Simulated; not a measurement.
Crystal: CaCo2As2.

```
CELL_PARAMETERS angstrom
-2.00436 2.00436 5.04701
2.00436 -2.00436 5.04701
2.00436 2.00436 -5.04701
ATOMIC_POSITIONS crystal
As 0.63652 0.63652 0.00000
As 0.36348 0.36348 0.00000
Co 0.25000 0.75000 0.50000
Co 0.75000 0.25000 0.50000
Ca 0.00000 0.00000 0.00000
```

The cell is a database's computed one.

```yaml
Program: an electronic-structure code
Task: single point
Functional: PBEsol
Potentials_or_basis: built-in PAW
Cutoff: "420 eV (not typed: the program's choice for these potentials)"
k_mesh: 9 × 9 × 9
Occupations: fermi-dirac, width 0.05 eV
Spin: collinear spin, ferromagnetic start
Starting_moments: "[0.0, 0.0, 2.0, 2.0, 0.0] μB"
```

On this cell: pressure -2.7 GPa; largest force 0.127 eV/Å; net moment 1.34 μB per cell; site moments As +0.00; Co +0.65; Ca +0.01 μB; band gap on the k mesh none (metal or under the smearing width).

The same run follows on a disturbed copy (atoms moved at random, drawn with an rms of 0.05 Å):

```
As Co Ca
1.0
    -2.00436    2.00436    5.04701
     2.00436   -2.00436    5.04701
     2.00436    2.00436   -5.04701
As Co Ca
2 2 1
Cartesian
  0.0415 -0.0601 6.4094
  0.0136 -0.0313 3.6790
  1.9972 -0.0445 2.5456
  -0.0672 2.0643 2.5434
  0.0385 -0.0469 -0.0295
```

Task: What changes?

Result: The energy (extrapolated to zero smearing) moves by +20.3 meV/atom; pressure -2.4 GPa; largest force 1.311 eV/Å; net moment 1.31 μB per cell; site moments As +0.00; Co +0.65, +0.63; Ca +0.01 μB; band gap on the k mesh none (metal or under the smearing width).

Forces in eV/Å, atoms in the order of the input:
```
As  -0.825  0.187  0.061
As  -0.133  0.706  0.186
Co   0.130  0.009 -0.224
Co   0.904 -0.932 -0.179
Ca  -0.076  0.029  0.156
```

Stress tensor (GPa, compression positive):
```
-2.79  0.03  1.20
 0.03 -2.93  1.15
 1.20  1.15 -1.48
```

Caveats: the PAW data sets come from PBE, with cores solved anew for the run's functional, which leaves a small shift of forces and pressure.

Timing: of two timed runs behind this (PBEsol single point; inputs of 5 atoms), the shorter took 28 s of wall time and the longer 6.6 min, on 2 threads of Arm Neoverse V2. Launch command: `dft run input.yaml --threads 2 --pin off --max-ram 5632MiB --backend cpu --events-out ev --progress --plain --runs-dir out`. The hosts were shared, so the times are rough. The program was a development build.
